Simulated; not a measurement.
# AlAs (F-43m): a series of runs, part 2 of 2

The steps go on from the part before.

## (5) Relaxation of cell and atoms, BPBE+D3(BJ)-ATM, spin-orbit coupling, no magnetisation (volume scaled by 0.8)

File input.yaml:

```yaml
crystal:
  lattice:
    - [0.0, 2.6275106069, 2.6275106069]
    - [2.6275106069, 0.0, 2.6275106069]
    - [2.6275106069, 2.6275106069, 0.0]
  atoms:
    - { symbol: As, position: [0.75, 0.75, 0.75] }
    - { symbol: Al, position: [0.0, 0.0, 0.0] }
hamiltonian:
  xc: { exchange: b88, correlation: pbe }
  pseudopotentials: { kind: paw_fr }
  dispersion: d3bjatm
magnetization:
  noncollinear: true
  spin_orbit: true
kpoints:
  mp_grid: { grid: [8, 8, 8] }
scf:
  occupations: { method: fermi_dirac, width: 0.1 }
output:
  forces: true
  stress: true
  write_density: true
  write_potential: true
  elf: true
  volumetric_format: npy
relax:
  f_tol: 0.01
  max_steps: 40
  cell: { stress_tol: 0.05 }
```

Potentials or basis: built-in PAW.

Launch:

```console
$ dft run input.yaml --threads 1 --pin off --max-ram 2560MiB --backend cpu --events-out ev --progress --plain --runs-dir out
```

It took 38 s on 1 thread of Arm Neoverse V2, shared host; peak memory 0.41 GiB.

The run converged. Its results:

- Free energy: -5409.3480 eV
- Relaxed volume: 21.78 Å³/atom
- Relaxed cell: a = 3.950 Å, b = 3.950 Å, c = 3.950 Å, α = 60.00°, β = 60.00°, γ = 60.00°
- Space group after relaxing (to 0.05 Å): F-43m (No. 216)
- Energy gained by relaxing: 212.0 meV/atom
- Ionic steps: 8
- Pressure after relaxing: 0.0 GPa
- Band gap on the k mesh: 1.28 eV, indirect (least direct gap 2.28 eV)

The path:
| step | energy change (eV) | largest force (eV/Å) | volume (Å³) |
| --- | --- | --- | --- |
| 1 | 0.0000 | 0.0000 | 36.28 |
| 2 | -0.3911 | 0.0000 | 41.39 |
| 3 | -0.4179 | 0.0000 | 42.99 |
| 4 | -0.4193 | 0.0000 | 43.45 |
| 5 | -0.4193 | 0.0000 | 43.49 |
| 6 | -0.4240 | 0.0000 | 43.49 |
| 7 | -0.4240 | 0.0000 | 43.56 |
| 8 | -0.4240 | 0.0000 | 43.56 |

Final structure:
```yaml
crystal:
  lattice:
    - [0.00000, 2.79277, 2.79277]
    - [2.79277, 0.00000, 2.79277]
    - [2.79277, 2.79277, 0.00000]
  atoms:
    - { symbol: As, position: [0.75000, 0.75000, 0.75000] }
    - { symbol: Al, position: [0.00000, 0.00000, 0.00000] }
```

Levels at points of the mesh, in eV from the valence-band top:
```tsv
k point	band 16	band 17	band 18	band 19	band 20	band 21
(0.00, 0.00, 0.00)	0.00	0.00	0.00	2.28	2.28	4.28
(0.00, 0.00, -0.50)	-1.04	-0.86	-0.86	2.22	2.22	4.63
(0.00, -0.50, -0.50)	-2.41	-2.29	-2.29	1.28	1.28	2.23
```

Caveat: the plane-wave basis is chosen anew once the cell has moved, so the energies of steps on either side of that aren't comparable; the PAW data sets come from PBE, with cores solved anew for the run's functional, which leaves a small shift of forces and pressure; the dispersion damping was fitted for another functional or another form of the correction. Zero-point motion and thermal expansion aren't in these numbers.

## (6) Relaxation of cell and atoms, PBE

File input.yaml:

```yaml
crystal:
  lattice:
    - [0.0, 2.8304, 2.8304]
    - [2.8304, 0.0, 2.8304]
    - [2.8304, 2.8304, 0.0]
  atoms:
    - { symbol: As, position: [0.75, 0.75, 0.75] }
    - { symbol: Al, position: [0.0, 0.0, 0.0] }
hamiltonian:
  xc: pbe
  pseudopotentials: { kind: nc, accuracy: stringent }
kpoints:
  mp_grid: { grid: [8, 8, 8] }
scf:
  occupations: { method: cold, width: 0.005 }
  algorithm: density_mixing
output:
  forces: true
  stress: true
relax:
  f_tol: 0.01
  max_steps: 40
  cell: { stress_tol: 0.05 }
```

Potentials or basis: PseudoDojo stringent (PBE files).

Launch:

```console
$ dft run input.yaml --threads 1 --pin off --max-ram 2560MiB --backend cpu --events-out ev --progress --plain --runs-dir out
```

Wall time 38 s (1 thread of Arm Neoverse V2, shared host); peak memory 0.4 GiB.

It converged, with:

* Free energy: -8370.4587 eV
* Relaxed volume: 23.50 Å³/atom
* Relaxed cell: a = 4.050 Å, b = 4.050 Å, c = 4.050 Å, α = 60.00°, β = 60.00°, γ = 60.00°
* Space group after relaxing (to 0.05 Å): F-43m (No. 216)
* Energy gained by relaxing: 6.4 meV/atom
* Ionic steps: 6
* Pressure after relaxing: 0.0 GPa
* Band gap on the k mesh: 1.50 eV

The path:
| step | energy change (eV) | largest force (eV/Å) | volume (Å³) |
| --- | --- | --- | --- |
| 1 | 0.0000 | 0.0000 | 45.35 |
| 2 | -0.0120 | 0.0000 | 46.76 |
| 3 | -0.0121 | 0.0000 | 46.93 |
| 4 | -0.0128 | 0.0000 | 46.93 |
| 5 | -0.0129 | 0.0000 | 46.99 |
| 6 | -0.0129 | 0.0000 | 46.99 |

Final structure:
```
As Al
1.0
     0.00000    2.86413    2.86413
     2.86413    0.00000    2.86413
     2.86413    2.86413    0.00000
As Al
1 1
Cartesian
  4.2962 4.2962 4.2962
  0.0000 0.0000 0.0000
```

Caveat: the plane-wave basis is chosen anew once the cell has moved, so the energies of steps on either side of that aren't comparable. A k mesh can miss the band edges.

## (7) Overview

| task | level | potentials or basis | spin | cell | k mesh | cutoff (eV) | smearing | other keys | gap on the mesh (eV) | pressure (GPa) | relaxed volume (Å³/atom) |
| --- | --- | --- | --- | --- | --- | --- | --- | --- | --- | --- | --- |
| relaxation of cell and atoms | exchange-only PBE | built-in PAW | SOC, no magnetisation | relaxed from: volume scaled by 1.08 | 8 × 8 × 8 | 420 | fermi-dirac 0.01 eV | - | 0.85 | 0.0 | 26.48 |
| single point | r2SCAN+D3(BJ) | PseudoDojo standard (PBE files) | SOC, no magnetisation | as given | 8 × 8 × 8 | 1143 | gaussian 0.1 eV | - | 1.71 | -0.5 | - |
| single point | HSE06+D3(BJ)-ATM | built-in PAW polarizable | collinear, program default start | as given | 5 × 5 × 5 | 420 | fixed | - | 2.31 | -1.6 | - |
| relaxation of cell and atoms | BPBE+D3(BJ)-ATM | built-in PAW | SOC, no magnetisation | relaxed from: volume scaled by 0.8 | 8 × 8 × 8 | 420 | fermi-dirac 0.1 eV | - | 1.28 | 0.0 | 21.78 |
| relaxation of cell and atoms | PBE | PseudoDojo stringent (PBE files) | off | relaxed | 8 × 8 × 8 | 1415 | cold 0.005 eV | scf.algorithm = density_mixing; scf.occupations.method = cold; … | 1.50 | 0.0 | 23.50 |

Caveats: the plane-wave basis is chosen anew once the cell has moved, so the energies of steps on either side of that aren't comparable (some runs); the PAW data sets come from PBE, with cores solved anew for the run's functional, which leaves a small shift of forces and pressure (some runs); the dispersion damping was fitted for another functional or another form of the correction (some runs); the meta-GGA runs on potentials made for a GGA (some runs); the potentials were made for another functional, which shifts forces and pressure (some runs); odd divisions of the mesh miss points on the zone boundary, where band edges often lie, so the gap on the mesh can be too wide (some runs); the thresholds are loose for stress (some runs).

Absolute energies hang on the potentials; compare differences alone.
